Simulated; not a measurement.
# Sn: the effect of functional

Sn:

```
CELL_PARAMETERS angstrom
-1.73797 1.78731 2.35383
1.73797 -1.78731 2.35383
1.73797 1.78731 -2.35383
ATOMIC_POSITIONS crystal
Sn 0.00000 0.00000 0.00000
```

This isn't the form of Sn at room conditions, which is tetragonal (white tin).

The cell isn't the ideal one: volume scaled by 1.02.

Alike in all runs:

```yaml
Program: an electronic-structure code
Task: single point
Potentials_or_basis: all-electron LAPW, scalar-relativistic
Cutoff: 152 eV (chosen from the basis error)
Basis_error_allowed: 0.001 eV/atom
k_mesh: 11 × 11 × 11
Occupations: fermi-dirac, width 0.05 eV
Spin: no spin polarisation
```

```tsv
functional	pressure (GPa)
LDA	-5.5
PBEsol	-4.3
r2SCAN	?
```

What does the run with functional r2SCAN give?

Pressure -3.0 GPa.

Run times: 3 timed runs behind this took 32 to 35 s of wall time each, on one thread of Intel Xeon at 2.5 GHz (Skylake/Cascade Lake). The hosts were shared, and the program was a development build.
